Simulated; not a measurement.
## Levels of theory for Zn3CdS4 (P-43m)

All numbers come from an electronic-structure code. (Simulation; no magnetic order is allowed.)

An 8-atom cell of Zn3CdS4 (P-43m) from a materials database, relaxed with r2SCAN. Zn is surrounded by 4 S at 2.35 Å; Cd is surrounded by 4 S at 2.51 Å; S is surrounded by 3 Zn at 2.35 Å and 1 Cd at 2.51 Å.

Space group P-43m (No. 215). a = 5.511 Å, b = 5.511 Å, c = 5.511 Å, α = 90.00°, β = 90.00°, γ = 90.00°
```json
{"atom": "Zn", "site": "3c", "symmetry": "-42.m", "x": "0.0000", "y": "0.5000", "z": "0.5000"}
{"atom": "Cd", "site": "1a", "symmetry": "-43m", "x": "0.0000", "y": "0.0000", "z": "0.0000"}
{"atom": "S", "site": "4e", "symmetry": ".3m", "x": "0.2626", "y": "0.2626", "z": "0.2626"}
```

Relaxed lattice by functional, symmetry kept:
```tsv
functional	k mesh	a (Å)	volume (Å³/atom)
PBE	4×4×4	5.563	21.52
r2SCAN	4×4×4	5.511	20.92
```

Gaps on the r2SCAN cell, each the least over its mesh and the special points:
```json
{"level": "PBE", "k mesh": "6×6×6", "gap (eV)": "1.78", "kind": "direct", "edges": "Γ", "least direct gap (eV)": "1.78", "rough cost": "40 core-seconds"}
{"level": "PBE+SOC", "k mesh": "6×6×6", "gap (eV)": "1.76", "kind": "direct", "edges": "Γ", "least direct gap (eV)": "1.76", "rough cost": "2.3 core-minutes"}
{"level": "r2SCAN", "k mesh": "6×6×6", "gap (eV)": "2.30", "kind": "direct", "edges": "Γ", "least direct gap (eV)": "2.30", "rough cost": "40 core-seconds"}
{"level": "HSE06", "k mesh": "4×4×4", "gap (eV)": "2.94", "kind": "direct", "edges": "Γ", "least direct gap (eV)": "2.94", "rough cost": "5 core-minutes"}
{"level": "PBE0", "k mesh": "4×4×4", "gap (eV)": "3.59", "kind": "direct", "edges": "Γ", "least direct gap (eV)": "3.59", "rough cost": "5 core-minutes"}
```
PBE: smearing of 0.02 eV; the others have fixed occupations.
Wave cutoffs: 420 eV, 500 eV (r2SCAN).
Costs come from shared machines and give only the order; PBE's includes the band path. The runs had 4 threads of Arm Neoverse V2 (shared host).

With HSE06 the gap is 2.94 eV and direct, at Γ. Spin-orbit coupling changes the PBE gap by -0.020 eV, to 1.76 eV; at Γ the threefold valence level splits into a fourfold and a twofold level 0.060 eV apart, the fourfold one on top.

r2SCAN covers 44 % of the step from PBE to HSE06, while HSE06 needs about 7 times r2SCAN's rough cost (on a coarser mesh). Spin-orbit coupling moves PBE's least or direct gap by up to 0.020 eV, so it can be left out where a tenth of an eV counts. Among these functionals the gap stays direct.

r2SCAN (ground state on 4×4×4): The electronic dielectric tensor ε∞ is 5.47 in all directions. Born charges, averaged over directions: Zn +2.03, Cd +2.11, S -2.05 e.

Only the levels marked +SOC include spin-orbit coupling.
